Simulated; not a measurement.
Crystal: NiO2.

```
Ni O
1.0
     2.43770   -1.40705    0.00000
     2.43770    1.40705    0.00000
    -1.60732    0.00000    4.52531
Ni O
1 2
Cartesian
  0.0000 0.0000 0.0000
  0.0413 0.0000 3.4800
  3.2268 0.0000 1.0453
```

Base run:

```yaml
Program: an electronic-structure code
Functional: PBEsol
Potentials_or_basis: built-in PAW
Cutoff: 420 eV
Density_cutoff: 1680 eV
k_mesh: 11 × 11 × 6
Occupations: fermi-dirac, width 0.05 eV
Spin: collinear spin, ferromagnetic start
Starting_moments: "[1.0, 0.0, 0.0] μB"
Hubbard_terms: Ni d U = 8 eV
```

Its results: band gap on the k mesh none (metal or under the smearing width); pressure -3.8 GPa; net moment 0.00 μB per cell; largest force 1.099 eV/Å.

Question: After a change of settings the same cell gave: band gap on the k mesh 1.04 eV, indirect (least direct gap 1.24 eV); pressure -17.0 GPa; net moment 0.00 μB per cell; largest force 2.019 eV/Å. Which change was it?
A. functional from PBEsol to LDA; hubbard terms from Ni d U = 8 eV to none; hubbard projectors from ortho-atomic (the default) to none
B. hubbard terms from Ni d U = 8 eV to none; hubbard projectors from ortho-atomic (the default) to none
C. functional from PBEsol to r2SCAN; cutoff from 420 eV to 500 eV; density cutoff from 1680 eV to 2000 eV; hubbard terms from Ni d U = 8 eV to none; hubbard projectors from ortho-atomic (the default) to none
D. hubbard terms from Ni d U = 8 eV to Ni d U = 3 eV

Answer: D.

Caveats: the magnetic or orbital state may not be the lowest; the PAW data sets come from PBE, with cores solved anew for the run's functional, which leaves a small shift of forces and pressure; forces of over 1 eV/Å show positions far from the minimum, so gaps and moduli don't describe the material at rest.

Not every run made on this cell is shown here.

Wall-clock times with 3 atoms in the input: LDA band structure, 22 s on one thread; r2SCAN band structure, 31 s on 2 threads; PBEsol band structure, 41 s on 2 threads; PBEsol+U band structure (7 runs), 53 s to 5.7 min each on 2 threads. They ran on various AMD EPYC and Intel Xeon processors. Launch command of the longest: `dft run input.yaml --threads 2 --pin off --max-ram 5632MiB --backend cpu --events-out ev --progress --plain --runs-dir out`. Each time covers all that its run computed. The hosts were shared with other jobs. The program was a development build.
